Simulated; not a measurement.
**Field gradients of Sr2AlPd2 from run to run**

Cell of run 1: a COD entry, ions relaxed with PBE at fixed cell.

Space group Fdd2 (No. 43); a = 10.4145, b = 15.5824, c = 6.0437 Å.

| site | Wyckoff | site symmetry | x | y | z |
| --- | --- | --- | --- | --- | --- |
| Sr | 16b | 1 | 0.6673 | 0.5494 | 0.5230 |
| Al | 8a | ..2 | 0.0000 | 0.0000 | 0.0003 |
| Pd | 16b | 1 | 0.1615 | 0.6221 | 0.5302 |

One atom of each set is listed; the run and its k-mesh use a cell of 10 atoms with edges of 8.36, 6.02, 9.37 Å.

All runs are DFT with the program (plane waves and PAW, scalar-relativistic unless spin–orbit coupling is named, Γ-centred meshes, Fermi–Dirac smearing where given) in this cell.

Run 1: PBE, atoms relaxed; 420 eV, 7×7×7 k-points, smearing 0.05 eV.
Run 2: r2SCAN, at the relaxed atoms; 500 eV, 7×7×7 k-points, smearing 0.05 eV.
Run 3: PBE with spin–orbit coupling, at the relaxed atoms; 420 eV, 7×7×7 k-points, smearing 0.05 eV.
Run 4: PBE, at the relaxed atoms; 300 eV, 7×7×7 k-points, smearing 0.05 eV; this cutoff lies below the one recommended for these PAW files.

| run | Sr V_zz (η) | Al V_zz (η) | Pd V_zz (η) |
| --- | --- | --- | --- |
| 1 | -6.61 (0.85) | -2.07 (0.38) | -8.10 (0.59) |
| 2 | -6.93 (0.80) | -1.79 (0.33) | -9.57 (0.60) |
| 3 | ? | ? | ? |
| 4 | -6.48 (0.85) | -2.06 (0.38) | -7.86 (0.59) |

V_zz in 10²¹ V/m².

Problem. Estimate the row of run 3.

Solution. Sr: -6.62 (0.85); Al: -2.08 (0.38); Pd: -8.08 (0.59). It lies nearest to run 1, from whose tensors on these sites it differs by 0.03 at most (largest principal value of the difference, on Pd). Taken one at a time, the functional (r2SCAN with its higher cutoff) moves the tensors on these sites by up to 1.62 (largest principal value of the change, on Pd), the cutoff by 0.24 (Pd), spin–orbit coupling by 0.03 (Pd).

With these PAW files V_zz is typically within 2 to 3 % of all-electron values, but misses above 10 % occur on Pd. With these PAW files V_zz is typically within 2 to 3 % of all-electron values, but misses above 10 % occur on Al, Pd. In runs 1, 2, 3, 4 there is no gap above 0.1 eV, so the gradients can move by 10 % or more with the k-mesh.

Timing: 4 timed runs behind this (inputs of 10 atoms) took 1.7 to 29 min of wall time each, on one thread of Arm Neoverse V1. Launch command: `dft run input.yaml --threads 1 --pin off --max-ram 3072MiB --backend cpu --events-out ev --progress --plain --runs-dir out`. The hosts were shared, and the program was a development build.
